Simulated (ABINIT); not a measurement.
RbCdF3:

```
Cd Rb F
1.0
     4.42498    0.00000    0.00000
     0.00000    4.42498    0.00000
     0.00000    0.00000    4.42498
Cd Rb F
1 1 3
Direct
  0.50000 0.50000 0.50000
  0.00000 0.00000 0.00000
  0.50000 0.50000 0.00000
  0.50000 0.00000 0.50000
  0.00000 0.50000 0.50000
```

The cell comes from a database or a generator and needn't be the stable form of this composition.

| Item | Value |
| --- | --- |
| Program | ABINIT 10.8.3 (patched build) |
| Task | single point |
| Functional | PBE |
| Potentials or basis | JTH PAW PBE v2.0 |
| Cutoff | 626 eV |
| k mesh | 6 × 6 × 6 |
| Occupations | fermi-dirac, width 0.05 eV |
| Spin | no spin polarisation |

On this cell: pressure 2.7 GPa; largest force zero by symmetry; band gap on the k mesh 3.17 eV, indirect (least direct gap 4.73 eV).

The same run follows on a disturbed copy (atoms moved at random, drawn with an rms of 0.05 Å):

```
Cd Rb F
1.0
     4.42498    0.00000    0.00000
     0.00000    4.42498    0.00000
     0.00000    0.00000    4.42498
Cd Rb F
1 1 3
Direct
  0.50962 0.50226 0.50760
  0.00212 0.00890 0.99122
  0.50021 0.50538 0.99885
  0.49760 0.99844 0.49690
  0.99510 0.51008 0.49917
```

Problem. What does the disturbed cell give?

Solution. The energy moves by +6.1 meV/atom; pressure 2.9 GPa; largest force 0.698 eV/Å; band gap on the k mesh 3.17 eV, indirect (least direct gap 4.72 eV).

Forces in eV/Å, atoms in the order of the input:
```
Cd  -0.571 -0.123 -0.382
Rb   0.025 -0.036  0.075
F   -0.027 -0.036  0.314
F   -0.024  0.238  0.000
F    0.597 -0.044 -0.007
```

Stress tensor (GPa, compression positive):
```
 3.14  0.01 -0.07
 0.01  2.73 -0.01
-0.07 -0.01  2.85
```

A k mesh can miss the band edges.

Of two timed runs behind this (PBE single point; inputs of 5 atoms), the shorter needed 97 s of wall time and the longer 8.5 min, on one thread of Arm Neoverse V1. Launch command: `abinit run.abi > log 2>&1`. The hosts were shared, so the times are rough.
